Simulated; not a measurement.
**TaSe2: further runs on the relaxed cell**

The task, for TaSe2: see whether it has a gap, which orbitals make up the states near it and how charge is shared and compare with the cell as listed.

Program: an electronic-structure code. Level of theory: DFT PBE+D3(BJ), scalar-relativistic, plane waves, PAW. These are calculated values, not measurements.

### 1 Starting point

It takes space group P-3m1 (No. 164, trigonal). The conventional cell has a = 3.440 Å, b = 3.440 Å, c = 6.146 Å, α = 90.00°, β = 90.00°, γ = 120.00°. Ta (site symmetry -3m) is surrounded by 6 Se at 2.59 Å. Se (site symmetry 3m) is surrounded by 3 Ta at 2.59 Å.

Structure file:

```
Ta Se
1.0
     3.44022    0.00000    0.00000
    -1.72011    2.97932    0.00000
     0.00000    0.00000    6.14604
Ta Se
1 2
Direct
  0.00000 0.00000 0.00000
  0.66667 0.33333 0.72863
  0.33333 0.66667 0.27137
```

It goes back to an entry of the Materials Project.

It is the result of an earlier relaxation at this level (volume 21.00 Å³/atom; gap on the mesh: none (metal)).

### 2 Static run: bands, density of states and charges

The input, input.yaml:

```yaml
crystal:
  lattice:
    - [3.4402240571, 0.0, 0.0]
    - [-1.7201120286, 2.9793214282, 0.0]
    - [0.0, 0.0, 6.146040238]
  atoms:
    - { symbol: Ta, position: [0.0, 0.0, 0.0] }
    - { symbol: Se, position: [0.6666666667, 0.3333333333, 0.7286298011] }
    - { symbol: Se, position: [0.3333333333, 0.6666666667, 0.2713701989] }
basis:
  ecutwfc: 420
kpoints:
  mp_grid: { grid: [15, 15, 8] }
  band_path:
    path:
      - [[0.0, 0.0, 0.0], [0.5, 0.0, 0.0], [0.33333333, 0.33333333, 0.0], [0.0, 0.0, 0.0], [0.0, 0.0, 0.5], [0.5, 0.0, 0.5], [0.33333333, 0.33333333, 0.5], [0.0, 0.0, 0.5]]
      - [[0.5, 0.0, 0.5], [0.5, 0.0, 0.0]]
      - [[0.33333333, 0.33333333, 0.5], [0.33333333, 0.33333333, 0.0]]
    npoints: 14
hamiltonian:
  xc: pbe
  dispersion: d3bj
scf:
  occupations: { method: gaussian, width: 0.1 }
  n_extra_bands: 7
output:
  forces: true
  stress: true
  eigenvalues: true
  populations: true
  dos: { projected: true, de: 0.02, nscf_kmesh: { grid: [23, 23, 12] } }
  bader: true
```

The run is started by

```
dft run input.yaml --threads 1 --pin off --max-ram 2560MiB --backend cpu --events-out ev --progress --plain --runs-dir out
```

Log:

```text
Warning: RAYON_NUM_THREADS=1 ignored (pool sized by the plan → 1); use --threads N
scf.n_extra_bands = 7 over 23 filled bands (N_el = 45.0): the run solves 30 bands
Engine: dft, aarch64-unknown-linux-gnu
Pseudopotentials: kind: paw
Pseudopotential: Ta, paw, valence charge 13, recommended cutoff 420 eV (normal), Ta.paw
Pseudopotential: Se, paw, valence charge 16, recommended cutoff 420 eV (normal), Se.paw
Functional definition: PBE
  parameter kappa = 0.804
  parameter beta = 0.06672455060314922
  exchange = pbe_x(kappa = kappa, mu = beta*pi^2/3)
  correlation = pbe_c(beta = beta)
Crystal: 3 atoms, lattice volume = 62.994 Å³
Basis set: ecut = 420 eV, 1245 PW (Γ), exchange–correlation on 48×48×90 points (8 copies of the dense FFT grid, shifted against one another)
Bands: 30, of which v1, the nominal top of the filled ones, is band 23 counted from 1 (22 counted from 0)
Symmetry: 12 space group operations
Space group: P-3m1 (ITA 164), of the structure as read, at distance tolerance 4.0e-5 Å
k-points: 192 of 1800
Non-local potential: Ta, projectors of the file, l = 0: 3, l = 1: 2, l = 2: 2, l = 3: 1
Non-local potential: Se, projectors of the file, l = 0: 2, l = 1: 2, l = 2: 3, l = 3: 1
PAW form: soft (Blöchl's): semilocal exchange-correlation on the pseudo side does not see the compensation charge
PAW one-centre angular grid: Ta, 590 points (default); XC on 64 Gauss nodes
PAW one-centre angular grid: Se, 590 points (default); XC on 64 Gauss nodes
Initial density: superposition of atomic densities (neutral atoms: chi_scale 0, normalization atom), corrected by the library's trained network
Initial wavefunctions: pseudopotential atomic-orbital guess
Functional: x = pbe(κ = 0.804, μ = 0.2195149727645171), c = pbe(β = 0.06672455060314922)
SCF iter   1: F=—  HF=-20874.125293 eV  |F-HF|=—  |Δ(HF+E_count)|=         —  Δρ=2.08e-3  dr2=8.16e-3  ethr=1.77e-3  ⟨swp⟩=5.4  Hψ=24388  notcnv=0  defer=2
preconditioner: auto → LDOS  [metal: Δε(μ)=0.017 eV  Ē_g=10.197 eV  σ=0.100 eV  W_gap=0.09  n_scr=22 (ndim 8)  ℏωp=19.3 eV  f_vac=0.019  D(μ)=1.40/eV (n_scr^D=2)  β→1.0]
SCF iter   2: F=—  HF=-20874.125791 eV  |F-HF|=—  |Δ(HF+E_count)|=   4.98e-4  Δρ=1.37e-3  dr2=4.48e-3  ethr=1.81e-5  ⟨swp⟩=2.0  Hψ=8251  notcnv=0  defer=11
SCF iter   3: F=—  HF=-20874.125092 eV  |F-HF|=—  |Δ(HF+E_count)|=   6.99e-4  Δρ=2.34e-4  dr2=4.43e-5  ethr=9.95e-6  ⟨swp⟩=2.0  Hψ=6419  notcnv=0  defer=11
SCF iter   4: F=—  HF=-20874.125104 eV  |F-HF|=—  |Δ(HF+E_count)|=   1.21e-5  Δρ=5.99e-5  dr2=2.32e-6  ethr=9.84e-8  ⟨swp⟩=2.0  Hψ=6992  notcnv=0  defer=11
SCF iter   5: F=—  HF=-20874.125104 eV  |F-HF|=—  |Δ(HF+E_count)|=   3.49e-7  Δρ=1.35e-5  dr2=1.04e-7  ethr=5.14e-9  ⟨swp⟩=2.6  Hψ=8785  notcnv=0  defer=11
SCF iter   6: F=-20874.125105 eV  HF=-20874.125105 eV  |F-HF|=1.82e-9  |Δ(HF+E_count)|=   1.78e-8  Δρ=3.81e-6  dr2=4.94e-9  ethr=2.22e-10  ⟨swp⟩=7.9  Hψ=24954  notcnv=0
SCF 1 converged in 6 iterations: F = -20874.125105 eV  dr2 = 4.94e-9
NSCF: frozen V_eff on 129 k-points
NSCF: frozen V_eff on 612 k-points
SCF converged after 6 iterations
Free energy (F): -20874.125105 eV
Harris-Foulkes:  -20874.125105 eV  (|F-HF|=1.82e-9)
Internal energy: -20874.118108 eV  (E = F + TS)
E sigma→0 (E₀):  -20874.121606 eV
Entropy (-TS):   -0.006997 eV (-2.332 meV/atom)
Fermi energy:    12.574420 eV
--- Per-component energies (eV) ---
  E_band       = -839.255537
  E_kinetic    = 604.505269
  E_local      = -5286.541329  (includes V_loc(G=0)·N_el)
  E_nonlocal   = -1177.081743
  E_hartree    = 2548.497403
  E_xc         = -428.106751
  E_vxc        = -402.085591  (∫ρ·V_xc dr)
  E_paw        = -12219.130102  (= ΣΔE_a)
  E_vpaw       = 324.956743  (= ΣTr[D̂ρ^β])
  E_aug_tail   = -0.001012  (compensation charges beyond the density's cutoff)
  E_ewald      = -4914.864729
  E_disp       = -1.395113  (pairwise vdW)
  E_smearing   = -0.006997  (= −TS)
  E_closure    = 0.000000  (closes the sum)
  Σ components = -20874.125105   (vs F -20874.125105, Δ=0.00e0)
--- Forces (eV/Å), atoms counted from 1 ---
  atom   1  Ta     0.00000000     0.00000000     0.00000000
  atom   2  Se     0.00000000     0.00000000    -0.00052950
  atom   3  Se     0.00000000    -0.00000000     0.00052950
  max |Σ_I F_I| component: 2.31e-18 eV/Å
--- Stress (GPa, compression-positive) ---
        0.001386       0.000000       0.000000
        0.000000       0.001386       0.000000
       -0.000000       0.000000      -0.033585
  P = ⅓ Tr σ = -0.0103 GPa (-0.103 kbar)
--- Band table (eV; the first three rows and the last of 192) ---
  k-point 0: bands = ["-56.1272", "-35.3141", "-35.3141", "-35.3135", "-35.3135", "-35.3055", "-35.3052", "-35.3052", "-35.3052", "-35.3052", "-35.3049", "-22.5851", "-22.5851", "-22.5849", "-2.4445", "-0.7554", "5.6132", "9.5031", "9.5031", "11.7940", "12.2340", "12.6555", "12.6555", "12.8307", "12.8307", "16.2250", "16.2250", "17.2792", "17.7615", "21.7430"]
  k-point 1: bands = ["-56.1271", "-35.3142", "-35.3142", "-35.3134", "-35.3134", "-35.3055", "-35.3052", "-35.3052", "-35.3051", "-35.3051", "-35.3049", "-22.5851", "-22.5851", "-22.5849", "-2.4009", "-0.8376", "5.7735", "9.5118", "9.5118", "11.1093", "12.6124", "12.6124", "12.7070", "12.8268", "12.8268", "16.3052", "16.3052", "17.4993", "17.8378", "21.7924"]
  k-point 2: bands = ["-56.1271", "-35.3143", "-35.3143", "-35.3133", "-35.3133", "-35.3054", "-35.3053", "-35.3053", "-35.3050", "-35.3050", "-35.3050", "-22.5851", "-22.5851", "-22.5849", "-2.2759", "-1.0517", "6.2147", "9.5334", "9.5334", "10.1536", "12.5127", "12.5127", "12.8171", "12.8171", "13.0996", "16.5002", "16.5002", "17.9086", "18.1984", "21.8998"]
  k-point 191: bands = ["-56.1175", "-35.3150", "-35.3138", "-35.3138", "-35.3125", "-35.3045", "-35.3045", "-35.3044", "-35.3042", "-35.3037", "-35.3037", "-22.7334", "-22.7334", "-22.5331", "-0.3480", "-0.3480", "7.4170", "7.4170", "7.5106", "8.6359", "9.3022", "9.3022", "13.5950", "13.5950", "14.1137", "17.5144", "17.5144", "19.8894", "19.9488", "20.0381"]
--- Löwdin populations: 3 sites ---
  site symbol       q [e]
     0     Ta     12.5157
     1     Se     16.1571
     2     Se     16.1571
  spilling = 0.003779 (of n_electrons = 45.000000)
--- Bader charges: 3 sites ---
  site symbol  charge [e]  shift [e]
     0     Ta      1.5555     0.0050
     1     Se     -0.7777     0.0025
     2     Se     -0.7778     0.0025
  estimated error of the sums over rays = 5.9e-4 e
```

It took 79 s on 1 thread of Arm Neoverse V2, shared host; peak memory 0.89 GiB.

Site by site:

| atom | Löwdin electrons | Bader charge (e) | Bader volume (Å³) |
| --- | --- | --- | --- |
| Ta1 | 12.52 | +1.56 | 13.9 |
| Se2 | 16.16 | -0.78 | 24.6 |
| Se3 | 16.16 | -0.78 | 24.6 |

The Löwdin counts miss 0.17 of the 45 electrons, which the atomic orbitals do not span, so they are no charges.

From bands.tsv, the levels nearest the Fermi level at the path's corners, in eV from the Fermi level:

```tsv
point	band 19	band 20	band 21	band 22	band 23	band 24	band 25	band 26
Γ	-3.07	-0.78	-0.34	0.08	0.08	0.26	0.26	3.65
M	-4.19	-3.46	-3.17	-1.76	-0.96	2.38	2.86	3.59
K	-5.10	-3.54	-3.54	-3.05	1.51	1.97	1.97	3.52
Γ	-3.07	-0.78	-0.34	0.08	0.08	0.26	0.26	3.65
A	-3.01	-3.01	-0.19	-0.19	0.23	0.23	0.78	4.21
L	-4.15	-3.42	-1.89	-1.44	-1.23	2.38	2.92	3.81
H	-5.06	-3.94	-3.27	-3.27	1.02	1.02	1.54	4.94
A	-3.01	-3.01	-0.19	-0.19	0.23	0.23	0.78	4.21
L	-4.15	-3.42	-1.89	-1.44	-1.23	2.38	2.92	3.81
M	-4.19	-3.46	-3.17	-1.76	-0.96	2.38	2.86	3.59
H	-5.06	-3.94	-3.27	-3.27	1.02	1.02	1.54	4.94
K	-5.10	-3.54	-3.54	-3.05	1.51	1.97	1.97	3.52
```

States per cell in windows of 1 eV, from dos.tsv and pdos.tsv (zero at the Fermi level):

```csv
from,to,total,Ta 5d,Se 4p
-8,-7,0.00,0.00,0.00
-7,-6,0.65,0.14,0.40
-6,-5,2.21,0.42,1.55
-5,-4,1.68,0.38,1.14
-4,-3,3.45,1.06,2.21
-3,-2,2.61,0.63,1.85
-2,-1,1.24,0.29,0.90
-1,0,1.15,0.66,0.44
0,1,1.34,0.89,0.40
1,2,1.80,1.21,0.51
2,3,1.86,1.51,0.23
3,4,2.35,1.17,0.79
4,5,1.51,0.59,0.46
5,6,1.37,0.26,0.28
```

Below -8 eV lie 32 or so more states.

### 3 The cell as listed, for comparison

The input, input.yaml:

```yaml
crystal:
  lattice:
    - [3.5098476785, 0.0, 0.0]
    - [-1.7549238393, 3.039617253, 0.0]
    - [0.0, 0.0, 6.59959885]
  atoms:
    - { symbol: Ta, position: [0.0, 0.0, 0.0] }
    - { symbol: Se, position: [0.66666667, 0.33333333, 0.75339273] }
    - { symbol: Se, position: [0.33333333, 0.66666667, 0.24660727] }
basis:
  ecutwfc: 420
kpoints:
  mp_grid: { grid: [15, 15, 6] }
hamiltonian:
  xc: pbe
  dispersion: d3bj
scf:
  occupations: { method: gaussian, width: 0.1 }
output:
  forces: true
  stress: true
  eigenvalues: true
  populations: true
```

The run is started by

```
dft run input.yaml --threads 1 --pin off --max-ram 2560MiB --backend cpu --events-out ev --progress --plain --runs-dir out
```

Log:

```text
[... 32 lines left out ...]
SCF 1 converged in 6 iterations: F = -20874.037711 eV  dr2 = 1.67e-9
SCF converged after 6 iterations
Free energy (F): -20874.037711 eV
Harris-Foulkes:  -20874.037711 eV  (|F-HF|=2.15e-9)
Internal energy: -20874.028968 eV  (E = F + TS)
E sigma→0 (E₀):  -20874.033340 eV
Entropy (-TS):   -0.008743 eV (-2.914 meV/atom)
Fermi energy:    10.765112 eV
--- Per-component energies (eV) ---
  E_band       = -919.587185
  E_kinetic    = 602.784287
  E_local      = -5997.643172  (includes V_loc(G=0)·N_el)
  E_nonlocal   = -1177.391532
  E_hartree    = 2864.182948
  E_xc         = -427.273666
  E_vxc        = -400.918958  (∫ρ·V_xc dr)
  E_paw        = -12218.960853  (= ΣΔE_a)
  E_vpaw       = 325.217468  (= ΣTr[D̂ρ^β])
  E_aug_tail   = -0.000995  (compensation charges beyond the density's cutoff)
  E_ewald      = -4518.486989
  E_disp       = -1.238998  (pairwise vdW)
  E_smearing   = -0.008743  (= −TS)
  E_closure    = -0.000000  (closes the sum)
  Σ components = -20874.037711   (vs F -20874.037711, Δ=0.00e0)
--- Forces (eV/Å), atoms counted from 1 ---
  atom   1  Ta    -0.00000000    -0.00000000     0.00000000
  atom   2  Se    -0.00000000    -0.00000000    -0.29695621
  atom   3  Se     0.00000000     0.00000000     0.29695621
  max |Σ_I F_I| component: 5.55e-17 eV/Å
--- Stress (GPa, compression-positive) ---
       -2.370699       0.000000       0.000000
       -0.000000      -2.370699       0.000000
        0.000000       0.000000      -0.390773
  P = ⅓ Tr σ = -1.7107 GPa (-17.107 kbar)
--- Band table (eV; the first three rows and the last of 146) ---
  k-point 0: bands = ["-58.0765", "-37.0734", "-37.0734", "-37.0730", "-37.0730", "-37.0632", "-37.0632", "-37.0628", "-37.0628", "-37.0569", "-37.0566", "-24.5413", "-24.5413", "-24.5046", "-3.9386", "-2.5829", "4.3768", "7.4937", "7.4937", "9.3978", "10.5784", "10.5784", "10.6878", "10.8847", "10.8847", "14.6022", "14.6022"]
  k-point 1: bands = ["-58.0765", "-37.0735", "-37.0735", "-37.0730", "-37.0730", "-37.0632", "-37.0632", "-37.0628", "-37.0628", "-37.0569", "-37.0566", "-24.5413", "-24.5413", "-24.5046", "-3.9041", "-2.6429", "4.5437", "7.4984", "7.4984", "8.8419", "10.5551", "10.5551", "10.8822", "10.8822", "11.0092", "14.6570", "14.6570"]
  k-point 2: bands = ["-58.0765", "-37.0735", "-37.0735", "-37.0730", "-37.0730", "-37.0631", "-37.0631", "-37.0629", "-37.0629", "-37.0569", "-37.0566", "-24.5414", "-24.5414", "-24.5047", "-3.8249", "-2.7715", "4.9479", "7.5079", "7.5079", "7.9789", "10.5095", "10.5095", "10.8773", "10.8773", "11.3301", "14.7686", "14.7686"]
  k-point 145: bands = ["-58.0694", "-37.0731", "-37.0723", "-37.0723", "-37.0719", "-37.0633", "-37.0633", "-37.0630", "-37.0629", "-37.0557", "-37.0557", "-24.6622", "-24.6622", "-24.4624", "-2.1355", "-2.1355", "5.6401", "5.8205", "5.8205", "7.2494", "7.4875", "7.4875", "11.9872", "11.9872", "11.9887", "15.1848", "15.1848"]
--- Löwdin populations: 3 sites ---
  site symbol       q [e]
     0     Ta     12.4650
     1     Se     16.1810
     2     Se     16.1810
  spilling = 0.003847 (of n_electrons = 45.000000)
```

Wall time 14 s (1 thread of Arm Neoverse V2, shared host); peak memory 0.53 GiB.

Site by site:

```csv
atom,Löwdin electrons
Ta1,12.46
Se2,16.18
Se3,16.18
```

The Löwdin counts miss 0.17 of the 45 electrons, which the atomic orbitals do not span, so they are no charges.

### 4 Atoms relaxed in the listed cell

Edit input.yaml of step 3 so:

```diff
@@ -22,2 +22,9 @@
   eigenvalues: true
-  populations: true
+  write_density: true
+  write_potential: true
+  elf: true
+  volumetric_format: npy
+relax:
+  adjacent_minimum: "off"
+  f_tol: 0.01
+  max_steps: 40
```

The run is started by

```
dft run input.yaml --threads 1 --pin off --max-ram 2560MiB --backend cpu --events-out ev --progress --plain --runs-dir out
```

Log:

```text
[... 62 lines left out ...]
SCF 4 converged in 3 iterations: F = -20874.044111 eV  dr2 = 1.00e-8
relax step   4: F+E_penalty+E_count = -20874.04411099 eV  Δ(F+E_penalty+E_count) = -8.182e-6 eV  max|allowed force component| = 5.213e-4 eV/Å  Δτ_max = 0.0007 Å  (3 SCF iters, accepted)
SCF converged after 3 iterations
Free energy (F): -20874.044111 eV
Harris-Foulkes:  -20874.044111 eV  (|F-HF|=1.42e-9)
Internal energy: -20874.035723 eV  (E = F + TS)
E sigma→0 (E₀):  -20874.039917 eV
Entropy (-TS):   -0.008388 eV (-2.796 meV/atom)
Fermi energy:    10.756657 eV
--- Per-component energies (eV) ---
  E_band       = -918.911926
  E_kinetic    = 601.896572
  E_local      = -5933.081872  (includes V_loc(G=0)·N_el)
  E_nonlocal   = -1177.418445
  E_hartree    = 2832.523335
  E_xc         = -426.930154
  E_vxc        = -400.468132  (∫ρ·V_xc dr)
  E_paw        = -12218.978344  (= ΣΔE_a)
  E_vpaw       = 325.116126  (= ΣTr[D̂ρ^β])
  E_aug_tail   = -0.001002  (compensation charges beyond the density's cutoff)
  E_ewald      = -4550.806527
  E_disp       = -1.239287  (pairwise vdW)
  E_smearing   = -0.008388  (= −TS)
  E_closure    = 0.000000  (closes the sum)
  Σ components = -20874.044111   (vs F -20874.044111, Δ=0.00e0)
--- Forces (eV/Å), atoms counted from 1 ---
  atom   1  Ta    -0.00000000     0.00000000     0.00000000
  atom   2  Se     0.00000000    -0.00000000    -0.00052131
  atom   3  Se     0.00000000     0.00000000     0.00052131
  max |Σ_I F_I| component: 5.78e-19 eV/Å
--- Stress (GPa, compression-positive) ---
       -3.400975       0.000000       0.000000
       -0.000000      -3.400975       0.000000
        0.000000       0.000000      -2.521927
  P = ⅓ Tr σ = -3.1080 GPa (-31.080 kbar)
--- Band table (eV; the first three rows and the last of 146) ---
  k-point 0: bands = ["-58.0969", "-37.0650", "-37.0650", "-37.0647", "-37.0647", "-37.0561", "-37.0561", "-37.0558", "-37.0558", "-37.0511", "-37.0507", "-24.5521", "-24.5521", "-24.5143", "-3.8824", "-2.5632", "4.3777", "7.6054", "7.6054", "9.4155", "10.6173", "10.6173", "10.6288", "10.9182", "10.9182", "14.5078", "14.5078"]
  k-point 1: bands = ["-58.0969", "-37.0650", "-37.0650", "-37.0646", "-37.0646", "-37.0561", "-37.0561", "-37.0558", "-37.0558", "-37.0511", "-37.0507", "-24.5521", "-24.5521", "-24.5143", "-3.8449", "-2.6272", "4.5502", "7.6107", "7.6107", "8.8361", "10.5916", "10.5916", "10.9157", "10.9157", "10.9642", "14.5655", "14.5655"]
  k-point 2: bands = ["-58.0969", "-37.0651", "-37.0651", "-37.0646", "-37.0646", "-37.0561", "-37.0561", "-37.0558", "-37.0558", "-37.0510", "-37.0508", "-24.5521", "-24.5521", "-24.5144", "-3.7576", "-2.7661", "4.9711", "7.6214", "7.6214", "7.9473", "10.5414", "10.5414", "10.9105", "10.9105", "11.2876", "14.6828", "14.6828"]
  k-point 145: bands = ["-58.0899", "-37.0648", "-37.0640", "-37.0640", "-37.0636", "-37.0561", "-37.0561", "-37.0558", "-37.0558", "-37.0498", "-37.0498", "-24.6709", "-24.6709", "-24.4734", "-2.0913", "-2.0913", "5.6996", "5.8770", "5.8770", "7.2411", "7.5010", "7.5010", "11.9405", "11.9405", "12.0439", "15.1655", "15.1655"]
--- Relaxed structure (4 steps of the walk, 3 accepted, 0 SCFs on fresh bases) ---
  F+E_penalty+E_count = -20874.04411099 eV   max|allowed force component| = 5.213e-4 eV/Å
  atoms:
    - { symbol: Ta, position: [4.198789568241423e-35, 3.520052003761277e-35, 0.0] }
    - { symbol: Se, position: [0.6666666666666666, 0.3333333333333334, 0.7501145392290356] }
    - { symbol: Se, position: [0.33333333333333337, 0.6666666666666667, 0.24988546077096424] }
```

Wall time 60 s (1 thread of Arm Neoverse V2, shared host); peak memory 0.57 GiB.

Density in the ac plane at y = 0.000 (fractional), which holds Ta.

Ten even steps from ' ' (0.01 e/Å³) to '@' (4.27 e/Å³):
```
@@@@**::          ::**@@
**++::..          ..::++
....                  ..
            ..          
          ......        
                        
                        
                        
                        
                        
                        
                        
                        
                        
          ......        
            ..          
....                  ..
**++::..          ..::++
@@@@**::          ::**@@
##@@%%::          ::%%@@
```
Columns run along a and rows up along c, over one cell in 12 and 20 even steps from the bottom left corner. Atoms in the plane (fractional): Ta at (0.00, 0.00).

ELF in the same plane.

Ten even steps from ' ' (0.00) to '@' (0.74):
```
++%%@@==::--++--::==@@%%
@@%%**--==**##**==--**%%
--::::==##%%%%%%##==::::
..::--**%%@@@@@@@@**--::
::::==##@@@@@@@@@@##==::
....--**%%@@@@@@%%**--..
    ::==##@@@@@@##==::  
      ::++**##**++::    
        ....::....      
                        
        ....::....      
      ::++**##**++::    
    ::==##@@@@@@##==::  
....--**%%@@@@@@%%**--..
::::==##@@@@@@@@@@##==::
..::--**@@@@@@@@%%**--::
--::::==##%%%%%%##==::::
@@%%**--==**##**==--**%%
++%%@@==::--++--::==@@%%
  ==@@++..::==::..++@@==
```
Columns run along a and rows up along c, over one cell in 12 and 20 even steps from the bottom left corner. Atoms in the plane (fractional): Ta at (0.00, 0.00).

Both are smooth fields of the valence electrons: close to the nuclei they are not physical.

Maxima of ELF outside the ion cores: 0.88 beside Se, off the lines to its neighbours, 1.0 Å from Se.

### 5 Outcome

| quantity | value |
| --- | --- |
| gap | none (metal) |
| states at the Fermi level | 1.48 per eV per cell |
| Bader charges | Ta +1.56, Se -0.78 e |
| listed cell | 29.4 meV/atom above the relaxed cell, -1.7 GPa, gap none (metal) |
| listed cell, atoms relaxed | 27.2 meV/atom above the relaxed cell, -3.1 GPa, gap none (metal) |

What this shows: There is no gap at this level. Of the projected weight within 0.25 eV of the Fermi level, the largest part is Ta 5d (68 %) and Se 4p (30 %). Charge transfer between the atoms is strong (Bader charges up to 1.6 e). Spin-orbit coupling is left out, which matters for the bands of Ta. Spin polarisation was off, so a magnetic state was not tested.
